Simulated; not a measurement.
Crystal: Ba2CaTeO6.

```xyz
10
Lattice="0.0000 4.2543 4.2543 4.2543 0.0000 4.2543 4.2543 4.2543 0.0000" Properties=species:S:1:pos:R:3 pbc="T T T"
Ba    2.1272    2.1272    2.1272
Ba    6.3815    6.3815    6.3815
Te    4.2543    4.2543    4.2543
Ca    0.0000    0.0000    0.0000
O     4.2543    2.2979    4.2543
O     6.2107    4.2543    4.2543
O     4.2543    4.2543    2.2979
O     4.2543    4.2543    6.2107
O     2.2979    4.2543    4.2543
O     4.2543    6.2107    4.2543
```

The cell is a database's computed one.

* Program: an electronic-structure code
* Task: single point
* Functional: PBE
* Potentials or basis: built-in PAW
* Cutoff: 420 eV (not typed: the program's choice for these potentials)
* k mesh: 6 × 6 × 6
* Occupations: fermi-dirac, width 0.05 eV
* Spin: no spin polarisation

On this cell: pressure -0.7 GPa; largest force 0.046 eV/Å; band gap on the k mesh 3.05 eV, direct.

The same run follows on a disturbed copy (atoms moved at random, drawn with an rms of 0.05 Å):

```xyz
10
Lattice="0.0000 4.2543 4.2543 4.2543 0.0000 4.2543 4.2543 4.2543 0.0000" Properties=species:S:1:pos:R:3 pbc="T T T"
Ba    2.1273    2.1241    2.1185
Ba    6.3515    6.3914    6.4102
Te    4.2602    4.2511    4.2303
Ca    0.0056    0.0172    0.0264
O     4.2589    2.3550    4.2225
O     6.2403    4.2691    4.2715
O     4.2410    4.2364    2.2997
O     4.2757    4.2334    6.1681
O     2.2570    4.2564    4.2989
O     4.2357    6.2019    4.3063
```

Question: What does the disturbed cell give?

Answer: The energy moves by +11.5 meV/atom; pressure 0.0 GPa; largest force 1.361 eV/Å; band gap on the k mesh 3.07 eV, direct.

Forces on the atoms (eV/Å):
```
Ba   0.027  0.058  0.014
Ba   0.078 -0.013 -0.142
Te  -0.320  0.883  0.944
Ca  -0.085 -0.079 -0.394
O    0.026 -1.359 -0.063
O   -0.341  0.031 -0.292
O    0.008  0.271 -0.268
O   -0.024 -0.034  0.777
O    0.609  0.029 -0.242
O    0.023  0.214 -0.335
```

Stress tensor (GPa, compression positive):
```
-1.61  0.09 -0.03
 0.09  1.06 -0.50
-0.03 -0.50  0.51
```

Caveats: spin-orbit coupling is left out, which moves the levels of the heavy elements.

A k mesh can miss the band edges.

Run times: of two timed runs behind this (PBE single point; inputs of 10 atoms), the shorter needed 2.8 s of wall time and the longer 27 s, on 4 threads of Arm Neoverse V1. Launch command: `dft run input.yaml --threads 4 --pin off --max-ram 11264MiB --backend cpu --events-out ev --progress --plain --runs-dir out`. The hosts were shared, so the times are rough. The program was a development build.
